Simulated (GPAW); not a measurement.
Runs of GPAW 26.7.0 on Sn. The structure is cubic, space group Fd-3m (No. 227). Conventional cell: a = 6.467 Å, b = 6.467 Å, c = 6.467 Å, α = 90.00°, β = 90.00°, γ = 90.00°. Around Sn (site symmetry -43m) lie 4 Sn at 2.80 Å. This isn't the form of Sn at room conditions, which is tetragonal (white tin).

| task | level | cell | k mesh | optimizer | fmax | max steps | target pressure | convergence | gap on the mesh (eV) | pressure (GPa) |
| --- | --- | --- | --- | --- | --- | --- | --- | --- | --- | --- |
| relaxation of cell and atoms | PBEsol | relaxed to 5 GPa | 7 × 7 × 7 | BFGS | 0.02 eV/Å | 60 | 5 GPa | density=1e-05 forces=0.0001 | none | 5.0 |
| relaxation of cell and atoms | PBEsol | relaxed to 2 GPa | 7 × 7 × 7 | BFGS | 0.02 eV/Å | 60 | 2 GPa | density=1e-05 forces=0.0001 | none | 2.0 |
| relaxation of cell and atoms | PBEsol | relaxed to 30 GPa | 7 × 7 × 7 | BFGS | 0.02 eV/Å | 60 | 30 GPa | density=1e-05 forces=0.0001 | none | 30.0 |
| relaxation of cell and atoms | PBEsol | relaxed | 7 × 7 × 7 | BFGS | 0.02 eV/Å | 60 | - | density=1e-05 forces=0.0001 | none | 0.0 |
| relaxation of cell and atoms | PBEsol | relaxed to 10 GPa | 7 × 7 × 7 | BFGS | 0.02 eV/Å | 60 | 10 GPa | density=1e-05 forces=0.0001 | 0.22 | 10.0 |
| relaxation of cell and atoms | PBEsol | relaxed to 20 GPa | 7 × 7 × 7 | BFGS | 0.02 eV/Å | 60 | 20 GPa | density=1e-05 forces=0.0001 | (a) | 20.0 |

Alike in all rows: potentials or basis PAW data sets generated in the run's folder for this functional, pw; no spin polarisation; cutoff (eV) 600; smearing fermi-dirac 0.05 eV.

Q: Estimate the missing entries.

A: (a) 0.14.

Caveats: the real-space grid changes only in steps as the cell moves; spin-orbit coupling is left out, which moves the levels of the heavy elements (some runs); an odd mesh through Γ misses points on the zone boundary, where band edges often lie (some runs).

A k mesh can miss the band edges, and the runs leave out spin-orbit coupling on Sn.

A gap of «none» marks a metal or a gap under the smearing width.

Runs at the PBE level aren't shown here.

Time and hardware: 6 timed runs behind this (PBEsol cell relaxation; inputs of 2 atoms) needed 66 to 95 s of wall time each (median 89 s), on one thread of Arm Neoverse V1. The hosts were shared with other jobs.
